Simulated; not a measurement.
## Cu with Au: from mixing energies to a miscibility estimate

Computed with an electronic-structure code, DFT PBE, scalar-relativistic, plane waves, PAW. Run with 420 eV cutoff, 8×12×12 k-mesh, Gaussian smearing of 0.10 eV, no spin polarisation.

The relaxed crystal:

```
Cu
1.0
     0.00000    0.00000   -4.21247
    -3.84249   -2.21846    0.00000
     0.00000    4.43692    0.00000
Cu
6
Direct
  0.75000 0.66667 0.66667
  0.75000 0.00000 0.33333
  0.75000 0.33333 0.00000
  0.25000 0.33333 0.33333
  0.25000 0.66667 0.00000
  0.25000 0.00000 0.66667
```

Au takes some of the 6 Cu sites (atoms counted from 1 above); cell and atoms relax within the symmetry of each ordered start. Mixing energies are taken at zero smearing, per mixed site, over the two end members in this structure (P6_3/mmc (194); 11.97 and 18.01 Å³/atom), which needn't be the usual structure of either.

Spin–orbit coupling is left out, which can shift energies with elements as heavy as these.

The lowest cell of each fraction:

| x(Au) | sites with Au | ΔH (meV/site) |
| --- | --- | --- |
| 0.167 | 6 | -11.4 |
| 0.333 | 2 6 | -32.5 |
| 0.500 | 1 3 6 | -19.7 |
| 0.833 | 1 2 3 4 6 | -1.4 |

Question: Read these as a regular solution, ΔH = Ω x(1 − x). What Ω does each fraction give, and does one Ω describe them?

Answer:
```
x(Au) x(1 − x)  Ω (meV) ideal entropy (k_B/site)
0.167    0.1389      -82                     0.451
0.333    0.2222     -146                     0.637
0.500    0.2500      -79                     0.693
0.833    0.1389      -10                     0.451
```

A least-squares fit gives Ω = -93 meV. The values spread by 136 meV, so the parabola is a rough summary: ordered cells differ in their arrangement as well as their fraction, and the curve can be lopsided.

Question: What does that say about mixing at finite temperature?

Answer: ΔH < 0 at all fractions computed: these ordered cells lie below the end members, which points to ordering rather than separation on cooling, though a random alloy needn't have ΔH < 0. The scale |Ω|/2k_B = 540 K shows how far up ordering could reach in mean field, but these are already ordered cells, so a random alloy would lie higher. The estimate takes small ordered cells for a random alloy and leaves out vibrations, short-range order, melting and other structures, so it gives a scale, not a phase diagram.

Cost: 6 runs of about 32 core-minutes in all, on Intel Xeon Platinum 8488C (Sapphire Rapids) (shared hosts).